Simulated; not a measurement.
**Mn2As (P4/nmm): equation of state**

An exercise on one series of results from a longer session: the logs are not shown, and one member is left open.

Computed with an electronic-structure code (DFT PBE, scalar-relativistic, plane waves, PAW, unless a step's input says otherwise).

These runs use a low cutoff (300 eV) and a coarse mesh on purpose, to show what cheap settings give: their numbers aren't properties of the material.

**The structure to begin with**

It takes space group P4/nmm (No. 129, tetragonal). Conventional cell: a = 3.684 Å, b = 3.684 Å, c = 6.122 Å, α = 90.00°, β = 90.00°, γ = 90.00°. Mn (site symmetry -4m2) is surrounded by 4 As at 2.48 Å and 8 Mn at 2.61 to 2.73 Å. Mn (site symmetry 4mm) has 5 As at 2.45 to 2.63 Å and 4 Mn at 2.73 Å as nearest neighbours. As (site symmetry 4mm) has 9 Mn at 2.45 to 2.63 Å as nearest neighbours.

As a file:

```cif
data_structure
_symmetry_space_group_name_H-M 'P4/nmm:1'
_symmetry_Int_Tables_number 129
_cell_length_a 3.6842
_cell_length_b 3.6842
_cell_length_c 6.1218
_cell_angle_alpha 90.000
_cell_angle_beta 90.000
_cell_angle_gamma 90.000
_cell_volume 83.09
loop_
_atom_site_label
_atom_site_type_symbol
_atom_site_symmetry_multiplicity
_atom_site_Wyckoff_symbol
_atom_site_fract_x
_atom_site_fract_y
_atom_site_fract_z
_atom_site_occupancy
Mn1 Mn 2 a 0.00000 0.00000 0.00000 1
Mn2 Mn 2 c 0.50000 0.00000 0.66995 1
As1 As 2 c 0.50000 0.00000 0.27043 1
```

This cell comes from an earlier session at PBE: 13.849 Å³/atom at 0.00 GPa, on a 6×6×2 mesh. The large moments point both ways and cancel.

Volume factors to run: 0.980, 1.020, 0.960, 1.040.

Set-up of the first run:

input.yaml

```yaml
crystal:
  lattice:
    - [3.6594610412, 0.0, 0.0]
    - [0.0, 3.6594610412, 0.0]
    - [0.0, 0.0, 12.1613814522]
  atoms:
    - { symbol: Mn, position: [0.0, 0.0, 0.0], spin: 1.99 }
    - { symbol: Mn, position: [0.5, 0.5, 0.0], spin: 1.99 }
    - { symbol: Mn, position: [0.5, 0.0, 0.3349745313], spin: 3.45 }
    - { symbol: Mn, position: [0.0, 0.5, 0.1650255056], spin: -3.45 }
    - { symbol: As, position: [0.5, 0.0, 0.1352157363] }
    - { symbol: As, position: [0.0, 0.5, 0.3647842746] }
    - { symbol: Mn, position: [0.0, 0.0, 0.5], spin: -1.99 }
    - { symbol: Mn, position: [0.5, 0.5, 0.5], spin: -1.99 }
    - { symbol: Mn, position: [0.5, 0.0, 0.8349744944], spin: -3.45 }
    - { symbol: Mn, position: [0.0, 0.5, 0.6650254687], spin: 3.45 }
    - { symbol: As, position: [0.5, 0.0, 0.6352157254] }
    - { symbol: As, position: [0.0, 0.5, 0.8647842637] }
basis:
  ecutwfc: 300
  ecutrho_ratio: 4
kpoints:
  mp_grid: { grid: [6, 6, 2] }
hamiltonian:
  xc: pbe
scf:
  occupations: { method: gaussian, width: 0.05 }
output:
  forces: true
  stress: true
  eigenvalues: true
  populations: true
magnetization:
  spin_polarized: true
relax:
  f_tol: 0.01
  max_steps: 40
  cell: { stress_tol: 0.1, fix: [volume] }
```

Command:

```sh
dft run input.yaml --threads 1 --pin off --max-ram 2560MiB --backend cpu --events-out ev --progress --plain --runs-dir out
```

Among the steps run: Volume × 0.980; At 1.020 of the relaxed volume; At 0.960 of the relaxed volume; At 1.040 of the relaxed volume.

One table of the session follows, with a row left open; its other results are not shown here.

It belongs to the step «Energy and pressure against volume». 

| volume (Å³/atom) | energy (meV/atom) | pressure (GPa) | moment of atom 3 (μB) |
| --- | --- | --- | --- |
| 13.295 | 8.08 | 4.86 | 2.90 |
| 13.572 | 0.56 | 2.19 | 3.02 |
| 13.849 | 0.00 | 0.00 | 3.14 |
| 14.126 | ? | ? | ? |
| 14.403 | 7.69 | -3.92 | 3.31 |

**Question.** Estimate the row for volume (Å³/atom) = 14.126.

Worked estimate for «energy (meV/atom)». A straight line through the neighbours (13.849, 0.00) and (14.403, 7.69) gives 0.00 + (7.69 − 0.00) × (14.126 − 13.849) / (14.403 − 13.849) = 3.84; a parabola fitted to 3 rows on both sides gives 2.38.

As computed: energy (meV/atom): 1.13; pressure (GPa): -2.11; moment of atom 3 (μB): 3.23. In «energy (meV/atom)» the line misses by +2.71 and the parabola by +1.25.

Caveats from the session: Warnings in the runs' records: cutoff below recommended, anti translation declined, stability check not made.

Run times: 5 of the runs behind this (inputs of 12 atoms) took 3.7 to 5.7 min of wall time each (median 4 min), on one thread of Intel Xeon at 2.7 GHz. The hosts were shared with other jobs. The program was a development build.
